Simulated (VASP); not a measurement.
Write the native input for VASP 6.6.1 that does the following.

```yaml
Task: band structure
Functional: PBE
Dispersion: D3(BJ)
Potentials_or_basis: VASP PAW PBE potentials, release 64 (S, Ga_d)
Cutoff: 520 eV
k_mesh: 9 × 9 × 1
Occupations: gaussian, width 0.03 eV
Spin: no spin polarisation
Dipole_correction: yes
Further_INCAR_settings: ALGO = Fast; EDIFF = 1e-06; NBANDS = 27
```

The structure of GaS lies in POSCAR:

```
GaS                                     
1.0
    3.5891713201      0.0000000000      0.0000000000
   -1.7945856600      3.1083135391      0.0000000000
    0.0000000000      0.0000000000     22.6500000000
  S               Ga            
     2     2
Direct
     0.3333333300000021    0.6666666699999979    0.3975435695503009
     0.3333333300000021    0.6666666699999979    0.6024564304496991
     0.6666666699999979    0.3333333300000021    0.4458841951953119
     0.6666666699999979    0.3333333300000021    0.5541158048046881
```

One way to write it, as run:

INCAR

```
PREC     = Accurate       # precision mode
ENCUT    = 520            # plane-wave cutoff, eV
EDIFF    = 1E-6           # SCF threshold, eV
ISMEAR   = 0              # smearing method
SIGMA    = 0.03           # smearing width, eV
LREAL    = False          # projectors in reciprocal space
LASPH    = True           # aspherical terms in the spheres
NELM     = 80             # most SCF steps
ALGO     = Fast           # electronic algorithm
ISIF     = 2              # what is computed and relaxed
LWAVE    = False          # write WAVECAR
LCHARG   = False          # write CHGCAR
LDIPOL   = True         
IDIPOL   = 3            
DIPOL    = 0.5 0.5 0.500
GGA      = PE             # functional
IVDW     = 12             # dispersion correction
NBANDS   = 27             # bands
LVHAR    = True         
LVACPOTAV= True         
KPAR     = 4
```

KPOINTS

```
Automatic mesh
0
Gamma
  9 9 1
```

KPOINTS_OPT

```
explicit points
3
Reciprocal
 0.0000000000  0.0000000000  0.0000000000 1
 0.5000000000  0.0000000000  0.0000000000 1
 0.3333333300  0.3333333300  0.0000000000 1
```

Potentials or basis: VASP PAW PBE potentials, release 64 (S, Ga_d).

Command:

```console
$ cat potpaw_PBE.64/S/POTCAR potpaw_PBE.64/Ga_d/POTCAR > POTCAR
$ mpirun -np 4 vasp_std > vasp.out
```

Results of the run:

```yaml
Largest_force: 0.003 eV/Å
Band_gap_on_the_k_mesh: 2.58 eV, indirect (least direct gap 2.74 eV)
Band_gap_along_the_path: 2.67 eV, indirect (least direct gap 2.74 eV)
Dispersion_energy_per_atom: -0.210 eV
Ionisation_potential_of_the_upper_face: 6.26 eV
```

Wall time 93 s on 4 MPI ranks on Intel(R) Xeon(R) Platinum 8488C (Sapphire Rapids), on a shared host, peak memory 0.36 GiB a rank.
